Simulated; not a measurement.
Input and command of a calculation (plane waves; scalar-relativistic PAW potentials unless the input names others):

```yaml
crystal:
  lattice:
    - [4.1788270886, 0.0, 0.0]
    - [0.0, 4.1788270886, 0.0]
    - [0.0, 0.0, 4.1788270886]
  atoms:
    - { symbol: Xx, position: [0.5, 0.5, 0.0] }
    - { symbol: Ti, position: [0.5, 0.0, 0.5] }
    - { symbol: Ti, position: [0.0, 0.5, 0.5] }
    - { symbol: Al, position: [0.0, 0.0, 0.0] }
    - { symbol: C, position: [0.5, 0.5, 0.5] }
basis:
  ecutwfc: 420
kpoints:
  mp_grid: { grid: [10, 10, 10] }
hamiltonian:
  xc: pbe
scf:
  occupations: { method: gaussian, width: 0.1 }
  max_iter: 100
output:
  forces: true
  eigenvalues: true
  stress: true
```

```bash
dft run input.yaml --threads 1 --pin off --max-ram 2560MiB --backend cpu --events-out ev --progress --plain --runs-dir out
```

Question: What will the program do with this input?

Answer: The program refuses it, because of an unknown element (crystal.atoms[0].symbol: "Ti" → "Xx"). With the sound run's settings it is accepted.

Abridged log:
```
Error: YAML parse error: error: line 7 column 17: `Xx` is not an element symbol (H … Og, case-exact)
 --> <input>:7:17
  |
5 |     - [0.0, 0.0, 4.1788270886]
6 |   atoms:
7 |     - { symbol: Xx, position: [0.5, 0.5, 0.0] }
  |                 ^ `Xx` is not an element symbol (H … Og, case-exact)
8 |     - { symbol: Ti, position: [0.5, 0.0, 0.5] }
9 |     - { symbol: Ti, position: [0.0, 0.5, 0.5] }
  |
```